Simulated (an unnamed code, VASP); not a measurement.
**Li40Sb8O39 (V_O hop (2.8 A)): VASP beside the unnamed code**

Aim: how closely do two programs agree when they are given the same cell, functional and k mesh? The unnamed-code run is a path of several images between two structures; VASP solves one of them, and the two are compared there.

Main program and level: unnamed code; plane waves, with VASP 6.6.1 beside it; PBEsol.

## (1) Starting point

The cell holds 87 atoms: 40 Li, 8 Sb and 39 O. Its edges and angles: a = 10.478 Å, b = 10.478 Å, c = 11.601 Å, α = 107.4°, β = 107.4°, γ = 45.2°. It derives from Li5SbO5 (Li5SbO5 (C2/m)). Nearest the centre at fractional (0.497, 0.497, 0.377): O78 at 1.25 Å, Sb48 at 1.57 Å, Li32 at 1.72 Å, O64 at 2.27 Å, O74 at 2.27 Å, Li13 at 2.68 Å, Li23 at 2.69 Å, Li11 at 2.97 Å. The cell carries charge +2.

## (2) the unnamed code: path of images, PBEsol

The unnamed code runs on its default PAW (the set named soft_2) files.

A single point takes one fixed geometry, so differences don't come from the geometry; what else differs is listed under the comparison.

Input file input.yaml:

```yaml
crystal:
  lattice:
    - [9.67252122, -4.02857645, -0.00426987]
    - [9.67252122, 4.02857645, -0.00426987]
    - [-3.76185088, 0.0, 10.97365054]
  atoms:
    - { symbol: Li, position: [0.141019, 0.14086866, 0.32341831] }
    - { symbol: Li, position: [-0.00019102, 3.729e-05, 0.24562642] }
    - { symbol: Li, position: [0.33459077, 0.33455104, 0.44743454] }
    - { symbol: Li, position: [0.15561735, 0.15561684, 0.0715574] }
    - { symbol: Li, position: [0.34661242, 0.34651199, 0.14400979] }
    - { symbol: Sb, position: [0.00115498, 0.00099363, -0.00015759] }
    - { symbol: O, position: [0.06952358, 0.0693383, 0.41132894] }
    - { symbol: O, position: [0.25387942, 0.25376157, -0.00408481] }
    - { symbol: O, position: [0.07865635, 0.08003011, 0.15903573] }
    - { symbol: O, position: [0.43158344, 0.43104115, 0.09418822] }
    - { symbol: Li, position: [0.14826697, 0.14801113, 0.83649421] }
    - { symbol: Li, position: [0.00079618, 0.00024892, 0.75116598] }
    - { symbol: Li, position: [0.34501806, 0.34507359, 0.92729573] }
    - { symbol: Li, position: [0.15484759, 0.15469173, 0.56934931] }
    - { symbol: Li, position: [0.35140058, 0.35120956, 0.67608874] }
    - { symbol: Sb, position: [-0.00320739, -0.00352109, 0.49550682] }
    - { symbol: O, position: [0.07414448, 0.07354381, 0.91276446] }
    - { symbol: O, position: [0.25302747, 0.25289173, 0.51827383] }
    - { symbol: O, position: [0.42055185, 0.42198039, 0.84119635] }
    - { symbol: O, position: [0.07615313, 0.07585269, 0.65414549] }
    - { symbol: O, position: [0.4272959, 0.42735299, 0.5849278] }
    - { symbol: Li, position: [0.11412464, 0.66388082, 0.32749361] }
    - { symbol: Li, position: [0.00858924, 0.48904047, 0.25052987] }
    - { symbol: Li, position: [0.34019668, 0.84501057, 0.42411167] }
    - { symbol: Li, position: [0.15793133, 0.65935806, 0.07206325] }
    - { symbol: Li, position: [0.35411946, 0.85821638, 0.16927207] }
    - { symbol: Sb, position: [0.00185049, 0.50236476, 0.00259209] }
    - { symbol: O, position: [0.0820156, 0.55991547, 0.41291481] }
    - { symbol: O, position: [0.25246215, 0.75071533, 0.00274701] }
    - { symbol: O, position: [0.41086442, 0.92797886, 0.34170393] }
    - { symbol: O, position: [0.09296142, 0.5705803, 0.16338376] }
    - { symbol: O, position: [0.42505841, 0.93360838, 0.08851418] }
    - { symbol: Li, position: [0.14264453, 0.64804644, 0.83047943] }
    - { symbol: Li, position: [-0.00319645, 0.50715526, 0.75261777] }
    - { symbol: Li, position: [0.34537541, 0.84622004, 0.93193309] }
    - { symbol: Li, position: [0.15052614, 0.6546414, 0.56794526] }
    - { symbol: Li, position: [0.35725411, 0.86820531, 0.68232017] }
    - { symbol: Sb, position: [-0.00209407, 0.49808913, 0.50072421] }
    - { symbol: O, position: [0.07090892, 0.57787707, 0.91541011] }
    - { symbol: O, position: [0.2475074, 0.72460496, 0.47373886] }
    - { symbol: O, position: [0.42620803, 0.92044257, 0.84348932] }
    - { symbol: O, position: [0.0686473, 0.5866306, 0.65893892] }
    - { symbol: O, position: [0.43116216, 0.91881696, 0.5864256] }
    - { symbol: Li, position: [0.66386499, 0.11412139, 0.32749806] }
    - { symbol: Li, position: [0.48911471, 0.00830342, 0.25057402] }
    - { symbol: Li, position: [0.84517862, 0.34000961, 0.42415002] }
    - { symbol: Li, position: [0.65939429, 0.15768307, 0.07189021] }
    - { symbol: Li, position: [0.8586436, 0.35444625, 0.16978968] }
    - { symbol: Sb, position: [0.5025076, 0.00175267, 0.00263084] }
    - { symbol: O, position: [0.55999317, 0.08196737, 0.41293032] }
    - { symbol: O, position: [0.75001287, 0.2515468, 0.0002378] }
    - { symbol: O, position: [0.92816693, 0.4107389, 0.34178051] }
    - { symbol: O, position: [0.57071359, 0.09283203, 0.16339329] }
    - { symbol: O, position: [0.93371376, 0.4249322, 0.08844453] }
    - { symbol: Li, position: [0.64865992, 0.14293898, 0.83105458] }
    - { symbol: Li, position: [0.50736685, -0.00315784, 0.75267895] }
    - { symbol: Li, position: [0.84617835, 0.34510885, 0.93176846] }
    - { symbol: Li, position: [0.65481486, 0.15045257, 0.56794155] }
    - { symbol: Li, position: [0.86830073, 0.35698316, 0.68226076] }
    - { symbol: Sb, position: [0.49819267, -0.00215504, 0.50073666] }
    - { symbol: O, position: [0.57801698, 0.07081856, 0.91539142] }
    - { symbol: O, position: [0.72489154, 0.24737821, 0.47410015] }
    - { symbol: O, position: [0.92049897, 0.42604065, 0.843449] }
    - { symbol: O, position: [0.58679834, 0.06863813, 0.65899518] }
    - { symbol: O, position: [0.91886103, 0.43104066, 0.5864038] }
    - { symbol: Li, position: [0.65040403, 0.65035019, 0.32800713] }
    - { symbol: Li, position: [0.51340291, 0.5128819, 0.23993036] }
    - { symbol: Li, position: [0.83896049, 0.83883564, 0.43051745] }
    - { symbol: Li, position: [0.6583901, 0.65818972, 0.07311448] }
    - { symbol: Li, position: [0.85423117, 0.85411382, 0.16507947] }
    - { symbol: Sb, position: [0.50167777, 0.50158834, 0.00073021] }
    - { symbol: O, position: [0.56537251, 0.56517436, 0.40709933] }
    - { symbol: O, position: [0.75418275, 0.75405194, 0.01435589] }
    - { symbol: O, position: [0.91631642, 0.91628407, 0.33895094] }
    - { symbol: O, position: [0.58372938, 0.58217287, 0.15977064] }
    - { symbol: O, position: [0.92826259, 0.92850002, 0.0873086] }
    - { symbol: Li, position: [0.6466673, 0.64667059, 0.83585782] }
    - { symbol: Li, position: [0.49696333, 0.49749492, 0.75833722] }
    - { symbol: Li, position: [0.84704618, 0.84679798, 0.93097463] }
    - { symbol: Li, position: [0.65870415, 0.65867412, 0.57166721] }
    - { symbol: Li, position: [0.85806956, 0.85795829, 0.67715118] }
    - { symbol: Sb, position: [0.50705411, 0.50695268, 0.51642921] }
    - { symbol: O, position: [0.57328935, 0.57373636, 0.91339552] }
    - { symbol: O, position: [0.74499117, 0.74491172, 0.48266423] }
    - { symbol: O, position: [0.92354832, 0.92197615, 0.84061466] }
    - { symbol: O, position: [0.58336854, 0.58360322, 0.66753474] }
    - { symbol: O, position: [0.92640969, 0.92603824, 0.5846402] }
total_charge: 2
basis:
  ecutwfc: 420
  xc_grid: 2
hamiltonian:
  xc: pbesol
kpoints:
  mp_grid: { grid: [1, 1, 1], shift: [0.25, 0.25, 0.25] }
scf:
  occupations: { method: fixed }
  max_iter: 100
output:
  forces: true
neb:
  images: 5
  f_tol: 0.04
  climbing: true
  initial_path: idpp
  max_iterations: 45
  order_check: false
  final_atoms:
    - { symbol: Li, position: [0.1438488, 0.14365293, 0.32289881] }
    - { symbol: Li, position: [0.00065148, 0.00093337, 0.24823104] }
    - { symbol: Li, position: [0.33846773, 0.33833043, 0.43781969] }
    - { symbol: Li, position: [0.15599117, 0.15595529, 0.07036318] }
    - { symbol: Li, position: [0.35420367, 0.35404791, 0.16541927] }
    - { symbol: Sb, position: [0.00086636, 0.00070499, 0.00125213] }
    - { symbol: O, position: [0.07555458, 0.07533161, 0.41469141] }
    - { symbol: O, position: [0.24778445, 0.24765872, -0.00726146] }
    - { symbol: O, position: [0.07871358, 0.07999684, 0.16055514] }
    - { symbol: O, position: [0.42554883, 0.42481791, 0.08346556] }
    - { symbol: Li, position: [0.14724683, 0.1470032, 0.83445391] }
    - { symbol: Li, position: [0.00252284, 0.00206397, 0.75378455] }
    - { symbol: Li, position: [0.34344005, 0.34342892, 0.92894967] }
    - { symbol: Li, position: [0.16045656, 0.16037639, 0.57636257] }
    - { symbol: Li, position: [0.35096172, 0.35081705, 0.67623536] }
    - { symbol: Sb, position: [0.00252926, 0.0024238, 0.50029964] }
    - { symbol: O, position: [0.07392461, 0.0732018, 0.91426826] }
    - { symbol: O, position: [0.25251869, 0.25232033, 0.51450773] }
    - { symbol: O, position: [0.41999124, 0.42140225, 0.8408292] }
    - { symbol: O, position: [0.08080172, 0.08095205, 0.65903944] }
    - { symbol: O, position: [0.42526247, 0.42494945, 0.59326507] }
    - { symbol: Li, position: [0.14390133, 0.64836348, 0.32512328] }
    - { symbol: Li, position: [0.00997606, 0.49610769, 0.24797763] }
    - { symbol: Li, position: [0.3248205, 0.87257327, 0.43352789] }
    - { symbol: Li, position: [0.15469914, 0.65684075, 0.06974056] }
    - { symbol: Li, position: [0.35229452, 0.85693315, 0.16986392] }
    - { symbol: Sb, position: [0.00012562, 0.50065755, 0.00073199] }
    - { symbol: O, position: [0.08422251, 0.56466677, 0.41394622] }
    - { symbol: O, position: [0.25255522, 0.75059105, 0.003781] }
    - { symbol: O, position: [0.41801685, 0.92187603, 0.3427478] }
    - { symbol: O, position: [0.08700465, 0.57260468, 0.16108383] }
    - { symbol: O, position: [0.42800614, 0.92839307, 0.0889495] }
    - { symbol: Li, position: [0.14326113, 0.64677621, 0.83209378] }
    - { symbol: Li, position: [-0.00139603, 0.50445797, 0.75320679] }
    - { symbol: Li, position: [0.34406481, 0.84552976, 0.93200044] }
    - { symbol: Li, position: [0.14460103, 0.65902538, 0.57584999] }
    - { symbol: Li, position: [0.3551992, 0.86138932, 0.67360652] }
    - { symbol: Sb, position: [-0.00092118, 0.50235736, 0.49997702] }
    - { symbol: O, position: [0.07037655, 0.57526465, 0.91366862] }
    - { symbol: O, position: [0.26818548, 0.75286415, 0.49253436] }
    - { symbol: O, position: [0.42848263, 0.914344, 0.84072012] }
    - { symbol: O, position: [0.06892008, 0.58878515, 0.65974466] }
    - { symbol: O, position: [0.43960772, 0.91672361, 0.58691115] }
    - { symbol: Li, position: [0.64859575, 0.14370903, 0.32516761] }
    - { symbol: Li, position: [0.49620673, 0.00973923, 0.24797436] }
    - { symbol: Li, position: [0.87276722, 0.32462642, 0.4334406] }
    - { symbol: Li, position: [0.65681605, 0.15441374, 0.06956778] }
    - { symbol: Li, position: [0.85737303, 0.35261574, 0.17030357] }
    - { symbol: Sb, position: [0.50078677, 8.8e-06, 0.00073247] }
    - { symbol: O, position: [0.56480732, 0.08403028, 0.41392432] }
    - { symbol: O, position: [0.7500187, 0.25169749, 0.00115133] }
    - { symbol: O, position: [0.92218563, 0.41785493, 0.34279543] }
    - { symbol: O, position: [0.57272091, 0.08685923, 0.16110869] }
    - { symbol: O, position: [0.9285014, 0.42787693, 0.08888317] }
    - { symbol: Li, position: [0.64738301, 0.14349854, 0.83263114] }
    - { symbol: Li, position: [0.50473116, -0.00147737, 0.75320098] }
    - { symbol: Li, position: [0.84552176, 0.34375549, 0.93181282] }
    - { symbol: Li, position: [0.65910435, 0.14444538, 0.57584688] }
    - { symbol: Li, position: [0.8615683, 0.35510275, 0.67367497] }
    - { symbol: Sb, position: [0.5025366, -0.00111581, 0.49998042] }
    - { symbol: O, position: [0.57540631, 0.07024672, 0.9136144] }
    - { symbol: O, position: [0.75280522, 0.26797417, 0.49195729] }
    - { symbol: O, position: [0.91443632, 0.42834959, 0.84073239] }
    - { symbol: O, position: [0.58897583, 0.06881449, 0.65981527] }
    - { symbol: O, position: [0.9169214, 0.43937932, 0.58688045] }
    - { symbol: Li, position: [0.6605677, 0.66041154, 0.31678312] }
    - { symbol: Li, position: [0.49538181, 0.49468954, 0.23421394] }
    - { symbol: Li, position: [0.8449437, 0.84475478, 0.42714047] }
    - { symbol: Li, position: [0.65793331, 0.65775401, 0.06951717] }
    - { symbol: Li, position: [0.8543199, 0.85424651, 0.16762182] }
    - { symbol: Sb, position: [0.49995008, 0.49984198, 0.00164203] }
    - { symbol: O, position: [0.43711513, 0.43751901, 0.34017647] }
    - { symbol: O, position: [0.75318, 0.75306277, 0.01131263] }
    - { symbol: O, position: [0.92319802, 0.92289511, 0.34309781] }
    - { symbol: O, position: [0.57777058, 0.57605816, 0.16782542] }
    - { symbol: O, position: [0.92771248, 0.92815509, 0.08796854] }
    - { symbol: Li, position: [0.64416039, 0.64411666, 0.83318902] }
    - { symbol: Li, position: [0.49437726, 0.4946791, 0.76117501] }
    - { symbol: Li, position: [0.84541938, 0.84517656, 0.93142142] }
    - { symbol: Li, position: [0.66710953, 0.66688206, 0.59756568] }
    - { symbol: Li, position: [0.85918982, 0.85901366, 0.67916768] }
    - { symbol: Sb, position: [0.49572315, 0.49554874, 0.51087668] }
    - { symbol: O, position: [0.57234494, 0.57282893, 0.91507268] }
    - { symbol: O, position: [0.749188, 0.74901665, 0.47970331] }
    - { symbol: O, position: [0.9234857, 0.92184256, 0.84162465] }
    - { symbol: O, position: [0.58213923, 0.58167498, 0.65315734] }
    - { symbol: O, position: [0.9299698, 0.92998512, 0.58663126] }
```

Launch:

```console
> dft run input.yaml --threads 32 --pin off --max-ram 84787MiB --backend cuda --events-out ev --progress --plain --runs-dir out --max-vram 78GiB
```

Numbers of over 12 decimals in the logs are rounded to 6 here.

The log of the run:

```text
Warning: neb: disabling space-group detection — the band's intermediate images generally break the endpoint symmetry, so the full k-mesh is solved, and no spatial operation symmetrises the density, except that a semilocal band can use its path's symmetry ahead of convergence
Engine: dft, aarch64-unknown-linux-gnu
Pseudopotentials: kind: paw
Pseudopotential: Li, paw, valence charge 3, recommended cutoff 420 eV (normal), Li.paw
Pseudopotential: Sb, paw, valence charge 15, recommended cutoff 420 eV (normal), Sb.paw
Pseudopotential: O, paw, valence charge 6, recommended cutoff 420 eV (normal), O.paw
Functional definition: PBEsol
  exchange = pbesol_x
  correlation = pbesol_c
parallel-image band execution: 3 concurrent image workers
NEB image 0
[...]
Crystal: 87 atoms, lattice volume = 855.080 Å³
Basis set: ecut = 420 eV, 16739 PW (Γ), exchange–correlation on 144×144×160 points (8 copies of the dense FFT grid, shifted against one another)
Bands: 323, of which v1, the nominal top of the filled ones, is band 236 counted from 1 (235 counted from 0)
Symmetry: 1 space group operations
k-points: 1
Non-local potential: Li, projectors of the file, l = 0: 3, l = 1: 2, l = 2: 1
Non-local potential: Sb, projectors of the file, l = 0: 2, l = 1: 2, l = 2: 2, l = 3: 2
Non-local potential: O, projectors of the file, l = 0: 2, l = 1: 2, l = 2: 1
PAW form: soft (Blöchl's): semilocal exchange-correlation on the pseudo side does not see the compensation charge
PAW frozen core: Sb, regenerated for the run's functional, and the local potential with it (the file was generated under x = pbe(κ = 0.804, μ = 0.219515), c = pbe(β = 0.066725))
PAW frozen core: O, regenerated for the run's functional, and the local potential with it (the file was generated under x = pbe(κ = 0.804, μ = 0.219515), c = pbe(β = 0.066725))
PAW one-centre angular grid: Li, 110 points (default); XC on 64 Gauss nodes
PAW one-centre angular grid: Sb, 590 points (default); XC on 64 Gauss nodes
PAW one-centre angular grid: O, 110 points (default); XC on 64 Gauss nodes
Initial density: superposition of atomic densities (neutral atoms scaled as one to the charged cell's electrons: chi_scale 0, normalization atom), corrected by the library's trained network
Initial wavefunctions: pseudopotential atomic-orbital guess
[...]
Functional: x = pbesol(κ = 0.804, μ = 0.123457), c = pbesol(β = 0.046)
SCF iter   1: F=—  HF=-81336.588159 eV  |F-HF|=—  |Δ(HF+E_count)|=         —  Δρ=8.72e-3  dr2=1.03e0  ethr=1.77e-3  ⟨swp⟩=4.0  Hψ=1019  notcnv=0  defer=84
preconditioner: auto → Resta (q_TF=auto, 2.471 Å⁻¹)  ε∞=3.2  [insulator: Δε(μ)=2.732 eV  Ē_g=15.154 eV  n_scr=210 (ndim 8)  ℏωp=22.4 eV  f_vac=0.092  ε∞_Penn≈3.2]
SCF iter   2: F=—  HF=-81336.285620 eV  |F-HF|=—  |Δ(HF+E_count)|=   3.03e-1  Δρ=3.11e-3  dr2=1.60e-1  ethr=2.19e-4  ⟨swp⟩=3.0  Hψ=527  notcnv=0  defer=85
[...]
SCF iter  11: F=-81336.237745 eV  HF=-81336.237745 eV  |F-HF|=2.21e-8  |Δ(HF+E_count)|=   2.02e-7  Δρ=2.55e-6  dr2=6.74e-8  ethr=2.12e-11  ⟨swp⟩=3.0  Hψ=937  notcnv=0
SCF 1 converged in 11 iterations: F = -81336.237745 eV  dr2 = 6.74e-8
[...]
NSCF: frozen V_eff on 1 k-points
NEB image 6
[...]
SCF 2 converged in 11 iterations: F = -81335.765064 eV  dr2 = 6.98e-8
[...]
NSCF: frozen V_eff on 1 k-points
NEB end point (image 0): max|allowed force component| = 7.120e-3 eV/Å (the criterion of neb.relax_end_points is 1.000e-2)
NEB end point (image 6): max|allowed force component| = 1.522e-2 eV/Å (the criterion of neb.relax_end_points is 1.000e-2)
NEB image 1
[...]
SCF 3 converged in 11 iterations: F = -81335.831696 eV  dr2 = 5.40e-8
NEB image 2
[...]
SCF 4 converged in 11 iterations: F = -81335.098640 eV  dr2 = 5.17e-8
NEB image 3
[...]
SCF 5 converged in 11 iterations: F = -81334.669766 eV  dr2 = 5.05e-8
[...]
SCF 9 converged in 10 iterations: F = -81335.551798 eV  dr2 = 7.99e-8
[...]
SCF 13 converged in 9 iterations: F = -81336.056998 eV  dr2 = 1.27e-8
[...]
SCF 17 converged in 9 iterations: F = -81335.660321 eV  dr2 = 1.34e-8
[...]
SCF 21 converged in 9 iterations: F = -81335.469427 eV  dr2 = 1.60e-8
[...]
SCF 25 converged in 8 iterations: F = -81335.360488 eV  dr2 = 6.91e-8
[...]
SCF 29 converged in 9 iterations: F = -81335.636451 eV  dr2 = 5.65e-8
[...]
SCF 33 converged in 9 iterations: F = -81336.048683 eV  dr2 = 1.44e-8
[...]
SCF 37 converged in 8 iterations: F = -81335.709314 eV  dr2 = 8.98e-8
[...]
SCF 41 converged in 9 iterations: F = -81335.598235 eV  dr2 = 3.35e-8
[...]
SCF 69 converged in 8 iterations: F = -81335.813386 eV  dr2 = 7.43e-8
[...]
SCF 73 converged in 7 iterations: F = -81336.093060 eV  dr2 = 2.64e-8
[...]
SCF 77 converged in 6 iterations: F = -81335.737268 eV  dr2 = 7.74e-8
[...]
SCF 81 converged in 6 iterations: F = -81335.669787 eV  dr2 = 2.35e-8
[...]
SCF 85 converged in 7 iterations: F = -81335.717160 eV  dr2 = 2.40e-8
[...]
- { symbol: O, position: [0.092311, 0.570634, 0.161670] }
    - { symbol: O, position: [0.427726, 0.930801, 0.088209] }
    - { symbol: Li, position: [0.144152, 0.647880, 0.831227] }
    - { symbol: Li, position: [0.00118607, 0.505483, 0.753138] }
    - { symbol: Li, position: [0.345041, 0.846343, 0.930357] }
    - { symbol: Li, position: [0.145695, 0.665661, 0.577060] }
    - { symbol: Li, position: [0.347692, 0.861883, 0.675619] }
    - { symbol: Sb, position: [-0.000314484, 0.500008, 0.499256] }
    - { symbol: O, position: [0.072373, 0.577038, 0.914551] }
    - { symbol: O, position: [0.248464, 0.759858, 0.551885] }
    - { symbol: O, position: [0.428911, 0.915933, 0.840591] }
    - { symbol: O, position: [0.070033, 0.587495, 0.658633] }
    - { symbol: O, position: [0.438730, 0.907262, 0.582609] }
    - { symbol: Li, position: [0.668374, 0.121473, 0.328667] }
    - { symbol: Li, position: [0.494304, 0.011183, 0.247190] }
    - { symbol: Li, position: [0.871150, 0.319275, 0.430894] }
    - { symbol: Li, position: [0.660083, 0.154165, 0.069836] }
    - { symbol: Li, position: [0.861529, 0.351941, 0.169440] }
    - { symbol: Sb, position: [0.502980, 0.000481084, 0.00120511] }
    - { symbol: O, position: [0.559776, 0.082082, 0.411404] }
    - { symbol: O, position: [0.752680, 0.250679, -0.00269571] }
    - { symbol: O, position: [0.923613, 0.413634, 0.342501] }
    - { symbol: O, position: [0.573162, 0.090514, 0.163122] }
    - { symbol: O, position: [0.933736, 0.425790, 0.088716] }
    - { symbol: Li, position: [0.649097, 0.141382, 0.831185] }
    - { symbol: Li, position: [0.504519, -0.00436172, 0.752225] }
    - { symbol: Li, position: [0.847819, 0.343609, 0.931085] }
    - { symbol: Li, position: [0.648813, 0.146682, 0.573737] }
[...]
- { symbol: Sb, position: [0.500911, -0.00657671, 0.498310] }
    - { symbol: O, position: [0.579165, 0.068110, 0.913689] }
    - { symbol: O, position: [0.731454, 0.266133, 0.463321] }
[...]
- { symbol: Sb, position: [0.503137, 0.498955, -0.00184643] }
[...]
- { symbol: Li, position: [0.644784, 0.644840, 0.832025] }
    - { symbol: Li, position: [0.497829, 0.491199, 0.757360] }
    - { symbol: Li, position: [0.848487, 0.845291, 0.931654] }
    - { symbol: Li, position: [0.669367, 0.663063, 0.596301] }
    - { symbol: Li, position: [0.856677, 0.860202, 0.678827] }
    - { symbol: Sb, position: [0.490848, 0.505565, 0.514323] }
    - { symbol: O, position: [0.573209, 0.573014, 0.911143] }
    - { symbol: O, position: [0.749983, 0.746556, 0.477663] }
    - { symbol: O, position: [0.925313, 0.920550, 0.841882] }
    - { symbol: O, position: [0.598718, 0.568209, 0.654705] }
    - { symbol: O, position: [0.904749, 0.949334, 0.588494] }
```

Wall time 26 s (1 × NVIDIA GB200 (shared by up to 2 runs) with 32 threads of Arm Neoverse V2, shared host); peak memory 2.1 GiB.

In the SCF lines HF is the Harris–Foulkes energy and dr2 the Hartree energy of the density residual, in eV; the loop may stop once dr2 is under the threshold and the program's other checks hold. Hψ counts applications of the Hamiltonian.

(Continued in part 2 of 2.)

[Lines on the potential files, build, host, timing and source positions are cut from VASP's logs without a mark.]

[Logs are printed without paths, hosts, clocks, repeated set-up lines and the standing remarks that a program may print on its own settings, such as how far it seeks lower states.]

[Hosts, paths, dates, database ids (printed as entryN), source tags and the programs' standing remarks are cut or masked in the printed files.]

[VASP runs that did not converge can be left out without a line of their own.]
